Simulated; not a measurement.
LiIn (Fd-3m): electronic heat capacity and spin susceptibility from the density of states

All numbers below come from DFT r2SCAN, scalar-relativistic, plane waves, PAW.

Settings: cutoff 500 eV, Γ-centred mesh 12×12×12 on the computed 4-atom cell, Gaussian smearing of 0.10 eV; no spin polarisation.

Relaxed cell: Fd-3m, a = 6.828 Å, b = 6.828 Å, c = 6.828 Å, α = 90.00°, β = 90.00°, γ = 90.00°, 4 atoms in the primitive cell. Whether it is the stable form of this composition wasn't checked.

The density of states at the Fermi level is 0.467 states/eV in the cell of 4 atoms (2 formula units; both spins, tetrahedra on a 18×18×18 mesh).

Question: What Sommerfeld coefficient and Pauli susceptibility does this give?

Answer: Per formula unit N(E_F) = 0.233 states/eV. γ = (π²/3) k_B² N(E_F) N_A = 2.357 mJ/(mol K²) per state/eV, so γ = 0.5 mJ/(mol K²), a mole of formula units. χ_P = μ_B² N(E_F) N_A = 3.23×10⁻⁵ emu/mol per state/eV gives 0.8×10⁻⁵ emu/mol. This is the bare band result: a measured γ of the same phase is as a rule larger by a factor 1 + λ from phonons and spin fluctuations, the spin part of χ is larger by the Stoner factor, and a measured χ also holds orbital and core terms. N(E_F) at one energy is sensitive to the mesh where the density of states has sharp peaks.

Time and hardware: a run of the r2SCAN single point behind this (4 atoms in its input) took 85 s (wall time) on one thread of Arm Neoverse V1. The command was `dft run input.yaml --threads 1 --pin off --max-ram 2560MiB --backend cpu --events-out ev --progress --plain --runs-dir out`. The host was shared with other jobs. The program was a development build.
